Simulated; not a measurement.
Input and command of a calculation (plane waves; scalar-relativistic PAW potentials unless the input names others):

```yaml
crystal:
  lattice:
    - [3.3101188462, 0.0, 0.0]
    - [0.0, 3.3101188462, 0.0]
    - [0.0, 0.0, 3.3101188462]
  atoms:
    - { symbol: Sc, position: [0.5, 0.5, 0.5] }
    - { symbol: Al, position: [0.0, 0.0, 0.0] }
basis:
  ecutwfc: 420
kpoints:
  mp_grid: { grid: [12, 11, 13] }
hamiltonian:
  xc: pbe
scf:
  occupations: { method: gaussian, width: 0.1 }
  max_iter: 80
output:
  forces: true
  eigenvalues: true
  stress: true
```

```bash
dft run input.yaml --threads 1 --pin off --max-ram 2560MiB --backend cpu --events-out ev --progress --plain --runs-dir out
```

Abridged log:
```
Warning: crystal.symmetry: narrowed to the stabiliser of the k-point mesh — unitary ops 48 → 8; excluded 40 operations that carry a point of the 12×11×13 mesh (shift [0, 0, 0]) off the mesh (the run samples exactly the mesh kpoints.mp_grid names, as under crystal.symmetry.detect: false, and its converged state has the mesh's symmetry, not the crystal's; ε∞, the Born charges and the force constants of a linear response (`dielectric:` by the response, `phonons.method: dfpt`) are averaged over those of the crystal's operations that the state keeps within a tolerance, where `mesh_tensors`, `unaver ...
Basis set: ecut = 420 eV, 739 PW (Γ), exchange–correlation on 48×48×48 points (8 copies of the dense FFT grid, shifted against one another)
Bands: 11, of which v1, the nominal top of the filled ones, is band 7 counted from 1 (6 counted from 0)
Symmetry: 8 space group operations
k-points: 294 of 1716
SCF iter   1: F=—  HF=-2674.176145 eV  |F-HF|=—  |Δ(HF+E_count)|=         —  Δρ=1.92e-3  dr2=2.54e-3  ethr=1.77e-3  ⟨swp⟩=5.0  Hψ=17102  notcnv=0
SCF iter   2: F=—  HF=-2674.175344 eV  |F-HF|=—  |Δ(HF+E_count)|=   8.01e-4  Δρ=9.08e-4  dr2=5.21e-4  ethr=1.82e-5  ⟨swp⟩=1.1  Hψ=5628  notcnv=0
SCF iter   3: F=—  HF=-2674.175188 eV  |F-HF|=—  |Δ(HF+E_count)|=   1.56e-4  Δρ=1.71e-4  dr2=7.57e-6  ethr=3.72e-6  ⟨swp⟩=2.0  Hψ=4103  notcnv=0
SCF iter   4: F=—  HF=-2674.175221 eV  |F-HF|=—  |Δ(HF+E_count)|=   3.28e-5  Δρ=3.91e-5  dr2=4.54e-7  ethr=5.40e-8  ⟨swp⟩=2.0  Hψ=4091  notcnv=0
SCF iter   5: F=-2674.175221 eV  HF=-2674.175221 eV  |F-HF|=7.66e-9  |Δ(HF+E_count)|=   5.21e-8  Δρ=4.61e-6  dr2=1.16e-8  ethr=3.24e-9  ⟨swp⟩=2.3  Hψ=4229  notcnv=0
SCF iter   6: F=-2674.175221 eV  HF=-2674.175221 eV  |F-HF|=1.36e-11  |Δ(HF+E_count)|=   3.86e-9  Δρ=9.10e-7  dr2=1.30e-10  ethr=8.29e-11  ⟨swp⟩=2.0  Hψ=9833  notcnv=0
SCF 1 converged in 6 iterations: F = -2674.175221 eV  dr2 = 1.30e-10
SCF converged after 6 iterations
Free energy (F): -2674.175221 eV
Harris-Foulkes:  -2674.175221 eV  (|F-HF|=1.36e-11)
Internal energy: -2674.171320 eV  (E = F + TS)
E sigma→0 (E₀):  -2674.173270 eV
Entropy (-TS):   -0.003901 eV (-1.951 meV/atom)
Fermi energy:    10.255244 eV
--- Forces (eV/Å), atoms counted from 1 ---
  atom   1  Sc     0.00000000     0.00000000     0.00000000
  atom   2  Al     0.00000000     0.00000000     0.00000000
--- Stress (GPa, compression-positive) ---
        5.324020       0.000000       0.000000
        0.000000       5.388902       0.000000
        0.000000       0.000000       5.312929
  P = ⅓ Tr σ = 5.3420 GPa (53.420 kbar)
```

One setting here is unusual or wrong in general: a mesh that breaks the symmetry (kpoints.mp_grid.grid: [12, 12, 12] → [12, 11, 13]). For this cell it did little harm to the result: the run converged in 6 SCF iterations (reference: 6) with an energy at zero smearing 0.36 meV/atom above the reference's, pressure 5.34 GPa, largest force 0.000 eV/Å, no gap on the mesh. The program drops the symmetry operations that the mesh breaks, which leaves more k-points to solve, 294 here. The stress tensor, though, breaks the crystal's symmetry by up to 0.05 GPa, which comes from the mesh. A reference run from the same start on usual settings converged with pressure 5.33 GPa, largest force 0.000 eV/Å, no gap on the mesh.

Time: 6.3 s on 1 thread of Intel(R) Xeon(R) Platinum 8259CL CPU @ 2.50GHz (Skylake/Cascade Lake), with other jobs on the host, peak memory 0.46 GiB.